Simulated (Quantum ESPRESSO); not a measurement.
## TiNi under changes of volume

One of the cells (13.340 Å³/atom); the others are scaled copies at fixed shape and fractional positions:

```
Ni Ti
1.0
     2.98807    0.00000    0.00000
     0.00000    2.98807    0.00000
     0.00000    0.00000    2.98807
Ni Ti
1 1
Direct
  0.00000 0.00000 0.00000
  0.50000 0.50000 0.50000
```

The cell comes from a database or a generator and needn't be the stable form of this composition.

```yaml
Program: Quantum ESPRESSO 7.5
Functional: rev-vdW-DF2
Potentials_or_basis: PseudoDojo 0.4.1 SR PBE standard
Cutoff: 1333 eV
Density_cutoff: 5333 eV
k_mesh: 5 × 5 × 5
Occupations: fermi-dirac, width 0.05 eV
Spin: collinear spin, ferromagnetic start
Starting_moments: "[1.0, 1.0] μB"
```

```tsv
volume (Å³/atom)	energy over the lowest point (meV/atom)	pressure (GPa)
12.539	30.56	12.4
12.806	13.53	8.0
13.073	3.58	4.0
13.340	0.00	0.3
13.606	2.16	-2.9
13.873	9.47	-5.8
14.140	?	?
```

Question: What does the run at 14.140 Å³/atom give?

Answer: Energy over the lowest point 21.42 meV/atom; pressure -8.5 GPa.

Worked out: A Birch-Murnaghan fit of order 3 (a polynomial in V^(-2/3)) to the other rows has its minimum at 13.37 Å³/atom with B0 = V·E''(V) = 170 GPa and B' = 4.2. It gives 21.45 meV/atom at 14.140 Å³/atom, against the run's 21.42, and -dE/dV = -8.5 GPa, against -8.5.

Energies are extrapolated to zero smearing.

Caveats: all runs use coarse meshes; the potentials were made for another functional, which shifts forces and pressure.

Time and hardware: 7 timed runs behind this (rev-vdW-DF2 single point; inputs of 2 atoms) took 91 s to 1.7 min of wall time each (median 93 s), on one thread of Arm Neoverse V1. Launch command: `OMP_NUM_THREADS=1 pw.x -in pw.in > pw.out`. The hosts were shared, so the times are rough.
